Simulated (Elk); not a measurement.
Band table of a virtual crystal with nuclear charges 21.95, 78.00

```
cell (Å)
  3.1920 0.0000 0.0000
  0.0000 3.1920 0.0000
  0.0000 0.0000 3.1920
atom  nuclear charge  fractional position
  1  21.95  0.5000 0.5000 0.5000
  2  78.00  0.0000 0.0000 0.0000
```

The cell is entry 1523470 of the Crystallography Open Database, unrelaxed.

All numbers are PBE results (scalar-relativistic) from Elk 11.2.3 (with local patches), with a Γ-centred 10×10×10 k mesh, Fermi–Dirac smearing of 0.054 eV, R·Kmax = 7.5, lmax = 8, sphere radii Z=21.95 2.29, Pt 2.67 bohr, no spin polarisation. Methods: all-electron APW+lo with Dirac cores.

This run: nuclear charge of Ti moved to 21.95.

Fractional nuclear charges stand for the mean of neighbouring elements (virtual-crystal approximation).

Spin–orbit coupling is left out of the bands (the Dirac cores keep it), which matters for the heavy atoms. Elk's basis wasn't converged run by run.

Path points, in fractions of the reciprocal vectors: Γ (0.000, 0.000, 0.000), X (0.000, 0.500, 0.000), M (0.500, 0.500, 0.000), R (0.500, 0.500, 0.500). The distance column jumps between branches of the path. Levels in eV from the Fermi level; bands 15 to 27, counted from the lowest band of the run. The gap is zero.

```
# k(1/Å) point b15 b16 b17 b18 b19 b20 b21 b22 b23 b24 b25 b26 b27
0.000 Γ -8.61 -5.54 -5.54 -2.95 -2.95 -2.95 0.67 0.67 2.26 2.26 2.26 7.46 7.46
0.197 - -8.42 -5.47 -5.43 -2.99 -2.99 -2.90 0.53 0.71 1.96 1.96 2.19 6.62 8.00
0.394 - -7.88 -5.27 -5.09 -3.09 -3.09 -2.78 0.16 0.79 1.34 1.34 1.98 4.94 9.33
0.591 - -7.11 -4.97 -4.62 -3.21 -3.21 -2.61 -0.34 0.59 0.74 0.74 1.72 3.46 11.06
0.787 - -6.33 -4.68 -4.09 -3.31 -3.31 -2.46 -0.79 -0.16 0.33 0.33 1.47 2.82 12.90
0.984 X -5.99 -4.55 -3.79 -3.35 -3.35 -2.40 -0.98 -0.71 0.19 0.19 1.37 2.72 14.08
1.181 - -5.89 -4.48 -4.24 -3.44 -2.90 -2.67 -0.81 -0.73 0.38 0.52 1.51 2.74 11.97
1.378 - -5.73 -4.83 -4.13 -3.65 -3.20 -2.19 -0.95 -0.15 0.71 1.19 1.80 2.72 9.71
1.575 - -5.72 -5.32 -3.89 -3.69 -3.29 -1.32 -1.03 0.48 0.88 1.84 2.13 2.63 7.74
1.772 - -5.78 -5.63 -4.07 -4.02 -2.15 -1.02 -0.43 0.59 0.92 2.30 2.38 2.38 6.37
1.968 M -5.81 -5.74 -4.13 -4.13 -1.46 -0.83 0.04 0.04 1.09 2.21 2.48 2.48 5.92
2.200 - -5.81 -5.57 -4.06 -3.96 -2.17 -1.65 0.04 0.45 0.90 2.15 2.46 2.57 6.37
2.432 - -5.99 -5.12 -3.86 -3.50 -3.25 -2.95 -0.04 0.56 0.69 1.44 2.41 3.69 6.82
2.664 - -6.66 -4.88 -4.21 -3.56 -3.48 -2.97 0.16 0.34 0.72 0.89 2.35 5.06 6.96
2.896 - -7.62 -5.14 -4.94 -3.26 -3.23 -2.75 0.36 0.69 0.90 1.02 2.30 6.30 7.07
3.128 - -8.35 -5.43 -5.39 -3.03 -3.01 -2.86 0.56 0.67 1.78 1.83 2.27 7.16 7.29
3.360 Γ -8.61 -5.54 -5.54 -2.95 -2.95 -2.95 0.67 0.67 2.26 2.26 2.26 7.46 7.46
3.604 - -8.32 -5.40 -5.40 -3.03 -3.03 -2.85 0.62 0.62 1.58 2.11 2.11 7.51 7.51
3.847 - -7.52 -4.99 -4.99 -3.30 -3.30 -2.87 0.55 0.55 0.69 1.72 1.72 7.53 7.54
4.091 - -6.35 -4.41 -4.41 -3.69 -3.69 -3.52 0.59 0.59 1.03 1.32 1.32 7.27 7.40
4.334 - -5.11 -4.17 -4.17 -4.14 -3.67 -3.67 0.37 0.37 1.35 1.35 2.38 6.80 7.20
4.578 - -4.85 -4.45 -4.45 -3.38 -3.04 -3.04 -0.20 -0.20 1.76 1.76 4.04 6.06 7.22
4.821 - -4.77 -4.62 -4.62 -2.40 -2.40 -2.34 -0.88 -0.88 2.14 2.14 4.37 6.55 7.65
5.065 R -4.68 -4.68 -4.68 -1.91 -1.91 -1.91 -1.39 -1.39 2.29 2.29 3.88 8.21 8.21
5.297 - -4.78 -4.64 -4.61 -2.53 -2.53 -1.78 -1.20 -0.80 2.10 2.21 4.34 6.74 7.05
5.529 - -4.95 -4.51 -4.41 -3.55 -3.27 -1.56 -1.08 -0.19 1.60 2.06 4.55 5.12 6.64
5.761 - -4.98 -4.62 -4.29 -3.94 -3.85 -1.63 -0.99 0.15 0.89 1.96 3.39 3.81 7.99
5.993 - -5.36 -4.76 -4.25 -3.95 -3.41 -2.07 -0.90 0.08 0.25 1.84 2.03 2.99 9.81
6.225 - -5.83 -4.48 -4.29 -3.56 -2.76 -2.76 -0.80 -0.65 0.22 0.82 1.54 2.75 11.89
6.457 X -5.99 -4.55 -3.79 -3.35 -3.35 -2.40 -0.98 -0.71 0.19 0.19 1.37 2.72 14.08
7.849 R -4.68 -4.68 -4.68 -1.91 -1.91 -1.91 -1.39 -1.39 2.29 2.29 3.88 8.21 8.21
8.095 - -4.84 -4.60 -4.60 -3.07 -1.74 -1.74 -1.40 -0.89 2.02 2.26 4.39 6.67 6.67
8.341 - -5.22 -4.48 -4.42 -4.42 -1.43 -1.22 -1.22 -0.75 1.57 2.24 4.84 4.84 5.20
8.587 - -5.59 -5.47 -4.22 -4.22 -1.45 -0.80 -0.47 -0.47 1.22 2.21 3.26 3.26 5.74
8.833 M -5.81 -5.74 -4.13 -4.13 -1.46 -0.83 0.04 0.04 1.09 2.21 2.48 2.48 5.92
```

Timing: the Elk run behind this (2 atoms in its input) took 27 s on one thread of Arm Neoverse V2. The command was `OMP_NUM_THREADS=1 elk`. The host was shared with other jobs, which can slow a run.
